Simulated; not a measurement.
# I (Fmmm): settings compared, part 2 of 2

Earlier steps stand in the parts before.

## Step 5: Relaxation of cell and atoms, BLYP+D4

Input file input.yaml:

```yaml
crystal:
  lattice:
    - [0.0, 2.3656004428, 3.9098401324]
    - [2.1922454667, 0.0, 3.9098401324]
    - [2.1922454667, 2.3656004428, 0.0]
  atoms:
    - { symbol: I, position: [0.0, 0.0, 0.0] }
hamiltonian:
  xc: blyp
  pseudopotentials: { kind: paw }
  dispersion: d4
kpoints:
  mp_grid: { grid: [9, 9, 9] }
scf:
  occupations: { method: fermi_dirac, width: 0.05 }
output:
  forces: true
  stress: true
relax:
  f_tol: 0.01
  max_steps: 40
  cell: { stress_tol: 0.05 }
```

Potentials or basis: built-in PAW.

Run with:

```bash
$ dft run input.yaml --threads 2 --pin off --max-ram 5632MiB --backend cpu --events-out ev --progress --plain --runs-dir out
```

Standard output:

```text
Warning: RAYON_NUM_THREADS=2 ignored (pool sized by the plan → 2); use --threads N
Engine: dft, x86_64-unknown-linux-gnu
Pseudopotentials: kind: paw
Pseudopotential: I, paw, valence charge 17, recommended cutoff 420 eV (normal), I.paw
Functional definition: BLYP
  parameter beta = 0.0042
  parameter a = 0.04918
  parameter b = 0.132
  parameter c = 0.2533
  parameter d = 0.349
  exchange = b88_x(beta = beta)
  correlation = lyp_c(a = a, b = b, c = c, d = d)
Crystal: 1 atoms, lattice volume = 40.553 Å³
Basis set: ecut = 420 eV, 797 PW (Γ), exchange–correlation on 64×60×48 points (8 copies of the dense FFT grid, shifted against one another)
Bands: 13, of which v1, the nominal top of the filled ones, is band 9 counted from 1 (8 counted from 0)
Symmetry: 8 space group operations
Space group: Fmmm (ITA 69), of the structure as read, at distance tolerance 3.4e-5 Å
k-points: 125 of 729
Non-local potential: I, projectors of the file, l = 0: 2, l = 1: 2, l = 2: 2, l = 3: 2
PAW form: soft (Blöchl's): semilocal exchange-correlation on the pseudo side does not see the compensation charge
PAW frozen core: I, regenerated for the run's functional, and the local potential with it (the file was generated under x = pbe(κ = 0.804, μ = 0.2195149727645171), c = pbe(β = 0.06672455060314922))
PAW one-centre angular grid: I, 590 points (default); XC on 64 Gauss nodes
Initial density: superposition of atomic densities (neutral atoms: chi_scale 0, normalization atom), corrected by the library's trained network
Initial wavefunctions: pseudopotential atomic-orbital guess
Functional: x = b88, c = lyp
SCF iter   1: F=—  HF=-7531.166340 eV  |F-HF|=—  |Δ(HF+E_count)|=         —  Δρ=3.97e-3  dr2=7.05e-3  ethr=1.77e-3  ⟨swp⟩=6.1  Hψ=10948  notcnv=0
preconditioner: auto → LDOS  [metal: Δε(μ)=0.036 eV  Ē_g=13.348 eV  σ=0.050 eV  W_gap=0.17  n_scr=10 (ndim 8)  ℏωp=15.4 eV  f_vac=0.087  D(μ)=0.63/eV (n_scr^D=2)  β→1.0]
SCF iter   2: F=—  HF=-7531.164272 eV  |F-HF|=—  |Δ(HF+E_count)|=   2.07e-3  Δρ=1.33e-3  dr2=5.87e-4  ethr=4.14e-5  ⟨swp⟩=2.0  Hψ=3616  notcnv=0  defer=7
SCF iter   3: F=—  HF=-7531.164112 eV  |F-HF|=—  |Δ(HF+E_count)|=   1.59e-4  Δρ=3.41e-4  dr2=4.86e-5  ethr=3.45e-6  ⟨swp⟩=2.0  Hψ=2704  notcnv=0  defer=7
SCF iter   4: F=—  HF=-7531.164089 eV  |F-HF|=—  |Δ(HF+E_count)|=   2.32e-5  Δρ=6.33e-5  dr2=1.80e-6  ethr=2.86e-7  ⟨swp⟩=2.0  Hψ=2683  notcnv=0  defer=7
SCF iter   5: F=—  HF=-7531.164089 eV  |F-HF|=—  |Δ(HF+E_count)|=   1.31e-7  Δρ=1.45e-5  dr2=1.13e-7  ethr=1.06e-8  ⟨swp⟩=2.2  Hψ=1992  notcnv=0  defer=7
SCF iter   6: F=-7531.164089 eV  HF=-7531.164089 eV  |F-HF|=1.44e-10  |Δ(HF+E_count)|=  5.89e-10  Δρ=2.55e-6  dr2=2.31e-9  ethr=5.88e-10  ⟨swp⟩=4.7  Hψ=4941  notcnv=0
SCF 1 converged in 6 iterations: F = -7531.164089 eV  dr2 = 2.31e-9
relax step   1: F+E_penalty+E_count = -7531.16408902 eV  Δ(F+E_penalty+E_count) = +0.000e0 eV  max|allowed force component| = 0.000e0 eV/Å  Δτ_max = 0.0000 Å  P = +0.116 GPa  Ω = 40.553 Å³  (6 SCF iters, dr2 threshold 1.00e-7 eV, accepted)
Crystal: 1 atoms, lattice volume = 39.906 Å³
Initial density: handed on by an earlier stage of this run
Initial wavefunctions: those handed on with the density
iter 1 solved again at ethr=1.90e-6 eV; its pass at ethr=3.10e-3 eV (dr2=3.22e-4 eV) is discarded
SCF iter   1: F=—  HF=-7531.174958 eV  |F-HF|=—  |Δ(HF+E_count)|=         —  Δρ=7.84e-4  dr2=3.57e-4  ethr=1.90e-6  ⟨swp⟩=1.7  Hψ=14101  notcnv=0
[... 47 lines left out ...]
Crystal: 1 atoms, lattice volume = 38.426 Å³
iter 1 solved again at ethr=3.24e-8 eV; its pass at ethr=3.10e-3 eV (dr2=5.51e-6 eV) is discarded
SCF iter   1: F=—  HF=-7531.181326 eV  |F-HF|=—  |Δ(HF+E_count)|=         —  Δρ=2.02e-4  dr2=1.28e-5  ethr=3.24e-8  ⟨swp⟩=3.0  Hψ=13491  notcnv=0
eigensolver tolerance schedule calibrated: the retry pair's looser diagonalisation under-reported the residual by θ = 0.57 (0.11/decade); ethr = c·dr2/N_el runs at the constant in force after the calibration composes with the one it found (an armed cap, an earlier calibration), c = 7.6e-2
preconditioner: auto → LDOS  [metal: Δε(μ)=0.003 eV  Ē_g=13.446 eV  σ=0.050 eV  W_gap=0.01  n_scr=10 (ndim 8)  ℏωp=15.8 eV  f_vac=0.017  D(μ)=0.81/eV (n_scr^D=2)  β→1.0]
SCF iter   2: F=—  HF=-7531.181323 eV  |F-HF|=—  |Δ(HF+E_count)|=   3.04e-6  Δρ=9.31e-5  dr2=2.62e-6  ethr=3.24e-8  ⟨swp⟩=2.0  Hψ=2071  notcnv=0
SCF iter   3: F=—  HF=-7531.181322 eV  |F-HF|=—  |Δ(HF+E_count)|=   1.01e-6  Δρ=4.00e-6  dr2=4.26e-9  ethr=1.18e-8  ⟨swp⟩=2.0  Hψ=1960  notcnv=0
SCF iter   4: F=—  HF=-7531.181322 eV  |F-HF|=—  |Δ(HF+E_count)|=   1.08e-8  Δρ=7.72e-7  dr2=2.14e-10  ethr=1.91e-11  ⟨swp⟩=2.6  Hψ=2812  notcnv=0
SCF iter   5: F=-7531.181322 eV  HF=-7531.181322 eV  |F-HF|=3.64e-12  |Δ(HF+E_count)|=  1.09e-11  Δρ=9.01e-8  dr2=2.25e-12  ethr=1.00e-12  ⟨swp⟩=4.5  Hψ=7301  notcnv=0
SCF 7 converged in 5 iterations: F = -7531.181322 eV  dr2 = 2.25e-12
relax step   7: F+E_penalty+E_count = -7531.18132212 eV  Δ(F+E_penalty+E_count) = -5.941e-6 eV  max|allowed force component| = 0.000e0 eV/Å  Δτ_max = 0.0000 Å  P = +0.004 GPa  Ω = 38.426 Å³  energy of the carried Pulay correction = +3.362e-4 eV  (5 SCF iters, accepted)
Basis set: ecut = 420 eV, 769 PW (Γ), exchange–correlation on 60×60×48 points (8 copies of the dense FFT grid, shifted against one another)
Initial wavefunctions: pseudopotential atomic-orbital guess (no wavefunctions were taken with the density)
iter 1 solved again at ethr=9.43e-7 eV; its pass at ethr=3.10e-3 eV (dr2=1.60e-4 eV) is discarded
SCF iter   1: F=—  HF=-7531.176683 eV  |F-HF|=—  |Δ(HF+E_count)|=         —  Δρ=5.61e-4  dr2=2.88e-6  ethr=9.43e-7  ⟨swp⟩=2.7  Hψ=14992  notcnv=0
preconditioner: auto → LDOS  [metal: Δε(μ)=0.033 eV  Ē_g=13.445 eV  σ=0.050 eV  W_gap=0.16  n_scr=10 (ndim 8)  ℏωp=15.8 eV  f_vac=0.017  D(μ)=0.81/eV (n_scr^D=2)  β→1.0]
SCF iter   2: F=—  HF=-7531.181052 eV  |F-HF|=—  |Δ(HF+E_count)|=   4.37e-3  Δρ=1.96e-5  dr2=2.22e-7  ethr=1.69e-8  ⟨swp⟩=2.1  Hψ=2281  notcnv=0
SCF iter   3: F=—  HF=-7531.181052 eV  |F-HF|=—  |Δ(HF+E_count)|=   3.45e-7  Δρ=8.17e-6  dr2=1.45e-8  ethr=1.31e-9  ⟨swp⟩=2.0  Hψ=2683  notcnv=0
SCF iter   4: F=—  HF=-7531.181052 eV  |F-HF|=—  |Δ(HF+E_count)|=   3.62e-8  Δρ=1.08e-6  dr2=2.67e-10  ethr=8.53e-11  ⟨swp⟩=2.0  Hψ=2697  notcnv=0
SCF iter   5: F=—  HF=-7531.181052 eV  |F-HF|=—  |Δ(HF+E_count)|=   1.21e-9  Δρ=2.03e-7  dr2=1.22e-11  ethr=1.57e-12  ⟨swp⟩=3.0  Hψ=2849  notcnv=0
SCF iter   6: F=-7531.181052 eV  HF=-7531.181052 eV  |F-HF|=5.46e-12  |Δ(HF+E_count)|=  3.18e-11  Δρ=3.20e-8  dr2=3.36e-13  ethr=1.00e-12  ⟨swp⟩=5.8  Hψ=5910  notcnv=0
SCF 8 converged in 6 iterations: F = -7531.181052 eV  dr2 = 3.36e-13
relax step   8: F+E_penalty+E_count = -7531.18105189 eV  Δ(F+E_penalty+E_count) = +2.702e-4 eV  max|allowed force component| = 0.000e0 eV/Å  Δτ_max = 0.0000 Å  P = -0.003 GPa  Ω = 38.426 Å³  stress off target by 9.11e-3 GPa  SCF on the basis re-selected at this cell (its energy is not comparable with the rows above)  (6 SCF iters)
basis re-selected at this cell: Δ(F+E_penalty+E_count) = +2.702e-4 eV, ΔP = -0.006 GPa vs the last step (what re-selecting the basis moved, of the pressure what is left beyond the Pulay correction that the steps carried, after the strain that the cell walked since its last selection, with what the two solves' SCF thresholds leave and, on support functions, any second-order correction that the steps lacked; it is no measure of the basis error at this ecutwfc). The dense FFT grid was sized anew with the basis: this SCF ran on 30×30×24 points, the steps before it on 32×30×24, so part of this shift can come from that change (see relax.cell in the input reference). This SCF's stress stands 9.11e-3 GPa from its target on what of the cell is left free (relax.cell.stress_tol is 5.00e-2 GPa) and its largest allowed force component is 0.00e0 eV/Å (relax.f_tol is 1.00e-2 eV/Å): within both
SCF converged after 6 iterations
Free energy (F): -7531.181052 eV
Harris-Foulkes:  -7531.181052 eV  (|F-HF|=5.46e-12)
Internal energy: -7531.174575 eV  (E = F + TS)
E sigma→0 (E₀):  -7531.177813 eV
Entropy (-TS):   -0.006477 eV (-6.477 meV/atom)
Fermi energy:    6.860396 eV
--- Per-component energies (eV) ---
  E_band       = -370.158626
  E_kinetic    = 189.442200
  E_local      = -1900.492834  (includes V_loc(G=0)·N_el)
  E_nonlocal   = -94.028273
  E_hartree    = 985.521864
  E_xc         = -126.096068
  E_vxc        = -125.731780  (∫ρ·V_xc dr)
  E_paw        = -4833.855938  (= ΣΔE_a)
  E_vpaw       = -410.391744  (= ΣTr[D̂ρ^β])
  E_aug_tail   = 0.000063  (compensation charges beyond the density's cutoff)
  E_ewald      = -1750.961550
  E_disp       = -0.708802  (pairwise vdW)
  E_core_change = 0.004765  (= ΣΔE_core)
  E_smearing   = -0.006477  (= −TS)
  E_closure    = 0.000000  (closes the sum)
  Σ components = -7531.181052   (vs F -7531.181052, Δ=0.00e0)
--- Forces (eV/Å), atoms counted from 1 ---
  atom   1  I      0.00000000     0.00000000    -0.00000000
  max |Σ_I F_I| component: 2.52e-29 eV/Å
--- Stress (GPa, compression-positive) ---
        0.001996       0.000000      -0.000000
        0.000000      -0.001184       0.000000
       -0.000000       0.000000      -0.009109
  P = ⅓ Tr σ = -0.0028 GPa (-0.028 kbar)
--- Relaxed structure (7 steps of the walk, 7 accepted, 1 SCFs on fresh bases) ---
  F+E_penalty+E_count = -7531.18105189 eV   max|allowed force component| = 0.000e0 eV/Å   (the final SCF, on the basis selected at the relaxed cell)
  cell:  # Å, volume = 38.4260 Å³
    - [3.273968860925985e-32, 2.2990316359075087, 3.6375302440823605]
    - [2.2974343286673755, -2.12238076622978e-17, 3.6375302440823605]
    - [2.2974343286673755, 2.2990316359075087, -1.2841202479809578e-17]
  atoms:
    - { symbol: I, position: [0.0, 0.0, 0.0] }
```

Run time: 14 s. Hardware: 2 threads of Intel Xeon at 2.70GHz, shared host; peak memory 0.4 GiB.

What came out:

- Free energy: -7531.1811 eV
- Relaxed volume: 38.43 Å³/atom
- Relaxed cell: a = 4.303 Å, b = 4.302 Å, c = 3.250 Å, α = 67.82°, β = 67.80°, γ = 44.38°
- Space group after relaxing (to 0.05 Å): I4/mmm (No. 139)
- Energy gained by relaxing: 17.0 meV/atom
- Ionic steps: 8
- Pressure after relaxing: 0.0 GPa

The path:
```tsv
step	energy change (eV)	largest force (eV/Å)	volume (Å³)
1	0.0000	0.0000	40.55
2	-0.0108	0.0000	39.91
3	-0.0156	0.0000	38.16
4	-0.0169	0.0000	38.30
5	-0.0172	0.0000	38.41
6	-0.0172	0.0000	38.41
7	-0.0172	0.0000	38.43
8	-0.0170	0.0000	38.43
```

Final structure:
```
I
1.0
     0.00000    2.29903    3.63753
     2.29743    0.00000    3.63753
     2.29743    2.29903    0.00000
I
1
Direct
  0.00000 0.00000 0.00000
```

Caveat: the plane-wave basis is chosen anew once the cell has moved, so the energies of steps on either side of that aren't comparable; the PAW data sets come from PBE, with cores solved anew for the run's functional, which leaves a small shift of forces and pressure.

## Step 6: Overview

```csv
task,level,cell,smearing,pressure (GPa),relaxed volume (Å³/atom)
single point,PBE,as given,gaussian 0.011 eV,0.4,-
relaxation of cell and atoms,PBE,relaxed,fermi-dirac 0.05 eV,0.0,48.04
relaxation of cell and atoms,BLYP+D3(BJ),relaxed,fermi-dirac 0.05 eV,0.0,37.52
relaxation of cell and atoms,BLYP+D4,relaxed,fermi-dirac 0.05 eV,0.0,38.43
```

Alike in all rows: potentials or basis built-in PAW; no spin polarisation; k mesh 9 × 9 × 9; cutoff (eV) 420.

Caveats: the plane-wave basis is chosen anew once the cell has moved, so the energies of steps on either side of that aren't comparable (some runs); the PAW data sets come from PBE, with cores solved anew for the run's functional, which leaves a small shift of forces and pressure (some runs); an odd number of electrons without spin polarisation forces a metal (some runs); a magnetic or distorted state may lie lower (some runs); the volume moved by over 15 % (some runs).

Total energies depend on the potentials used, so only differences within one code and one set of settings carry meaning.
